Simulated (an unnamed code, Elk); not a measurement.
## Core levels of K

```yaml
crystal:
  lattice:
    - [-2.69756, 2.69756, 2.69756]
    - [2.69756, -2.69756, 2.69756]
    - [2.69756, 2.69756, -2.69756]
  atoms:
    - { symbol: K, position: [0.00000, 0.00000, 0.00000] }
```

The cell is the one relaxed in the Materials Project (mp-58), not relaxed further here; entries there can be hypothetical.

Method: DFT, PBE, all-electron APW+lo, Dirac cores, scalar-relativistic bands in Elk 11.2.3 with local patches.

Numerical set-up: a Γ-centred 9×9×9 k mesh, Fermi–Dirac smearing of 0.0816 eV, R·Kmax = 8 on the mean sphere radius, lmax = 10, no spin polarisation; local orbitals for empty d or f shells were added to the species files; the unnamed code's LAPW agrees with Elk's plain run of this crystal in finding no gap (where the two part, Elk's levels and gaps are left out).

Levels are Kohn–Sham eigenvalues in eV below the Fermi level. Cores are solved by the Dirac equation on point nuclei, without Breit or QED terms; the bands are scalar-relativistic. These are initial-state values: measured binding energies are usually larger (except deep s levels of the heaviest atoms), while splittings and shifts carry over better.

Task: List the core levels of K.

Result: 1s 3518.6, 2s 350.16, 2p1/2 278.80, 2p3/2 275.91.

Task: What are the spin–orbit splittings of the core shells of K?

Result: 2p 2.9 eV.

Shifts from these values (positive: deeper below the Fermi level) under changes of the run:

```
                 change  K 1s (eV)  K 2p3/2 (eV)
volume scaled by 0.9405      -0.05         -0.05
         functional LDA          ?             ?
```

Task: Fill in "K 2p3/2 (eV)" for the row "functional LDA".

Result: -0.18.

Task: Fill in "K 1s (eV)" for the row "functional LDA".

Result: -10.80.

Wall times: unnamed code, 2.4 s on one thread of Arm Neoverse V1. The hosts were shared with other jobs. The unnamed code was a development build.
